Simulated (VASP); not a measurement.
Set up this calculation in VASP 6.6.1, as the native input.

* Task: relaxation of cell and atoms
* Functional: PBE
* Potentials or basis: VASP PAW PBE potentials, release 54 (Sb, Mg)
* Cutoff: 580 eV
* k mesh: 7 × 7 × 4
* Occupations: fermi-dirac, width 0.05 eV
* Spin: no spin polarisation
* Further INCAR settings: ALGO = Normal; EDIFF = 1e-06; IBRION = 2; EDIFFG = -0.02; NSW = 60; ISIF = 3

The structure of Mg3Sb2 lies in POSCAR:

```
Mg3Sb2
1.0
    4.5820000000      0.0000000000      0.0000000000
   -2.2910000000      3.9681284001      0.0000000000
    0.0000000000      0.0000000000      7.2440000000
Sb Mg
2 3
Direct
    0.6666666667      0.3333333333      0.7650000000
    0.3333333333      0.6666666667      0.2350000000
    0.0000000000      0.0000000000      0.0000000000
    0.6666666667      0.3333333333      0.3700000000
    0.3333333333      0.6666666667      0.6300000000
```

These files were run (other wordings do the same):

INCAR

```
PREC = Accurate
ENCUT = 580
EDIFF = 1E-6
ISMEAR = -1
SIGMA = 0.05
LREAL = False
LASPH = True
NELM = 80
ALGO = Normal
ISIF = 3
LWAVE = False
LCHARG = False
GGA = PE
IBRION = 2
NSW = 60
EDIFFG = -0.02
```

KPOINTS

```
regular mesh
0
Gamma
  7 7 4
```

Potentials or basis: VASP PAW PBE potentials, release 54 (Sb, Mg).

Launch:

```bash
$ cat potpaw_PBE.54/Sb/POTCAR potpaw_PBE.54/Mg/POTCAR > POTCAR
$ mpirun -np 1 vasp_std > vasp.out
```

It gave:

| Property | Result |
| --- | --- |
| Relaxed volume | 26.63 Å³/atom |
| Relaxed cell | a = 4.595 Å, b = 4.595 Å, c = 7.281 Å, α = 90.00°, β = 90.00°, γ = 120.00° |
| Space group after relaxing (to 0.05 Å) | P-3m1 (No. 164) |
| Energy gained by relaxing | 7.9 meV/atom |
| Ionic steps | 6 |
| Pressure after relaxing | 0.0 GPa |
| Largest force after relaxing | 0.009 eV/Å |
| Band gap on the k mesh | 0.20 eV, indirect (least direct gap 1.01 eV) |

Caveat: spin-orbit coupling is left out, which moves the levels of the heavy elements; an odd mesh through Γ misses points on the zone boundary, where band edges often lie.

It took 95 s on 1 thread of Intel(R) Xeon(R) 6975P-C (Granite Rapids) (shared host), peak memory 0.31 GiB.
